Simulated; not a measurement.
The system is YbSi2.

```
Yb Si
1.0
     3.77100    0.00000    0.00000
    -1.88550    3.26578    0.00000
     0.00000    0.00000    4.09800
Yb Si
1 2
Direct
  0.00000 0.00000 0.00000
  0.66667 0.33333 0.50000
  0.33333 0.66667 0.50000
```

Program: an electronic-structure code. Alike in all runs: task band structure; potentials or basis all-electron LAPW, scalar-relativistic; spin collinear, ferromagnetic start; cell as given; k mesh 8 × 8 × 7; smearing fermi-dirac 0.05 eV; basis error allowed 0.002 eV/atom.

Problem. Order these runs on this cell by their pressure, lowest first.
A. level r2SCAN; cutoff (eV) 250
B. level PBEsol; cutoff (eV) 250
C. level LDA; cutoff (eV) 251

Solution. C (7.9 GPa), B (11.2 GPa), A (14.1 GPa).

Caveats: an open f shell can end in a state above the lowest; the starting moments weren't kept.

Timing: 3 timed runs behind this (inputs of 3 atoms) took 21 to 31 s of wall time each, on 4 threads of Arm Neoverse V2. The hosts were shared, and the program was a development build.
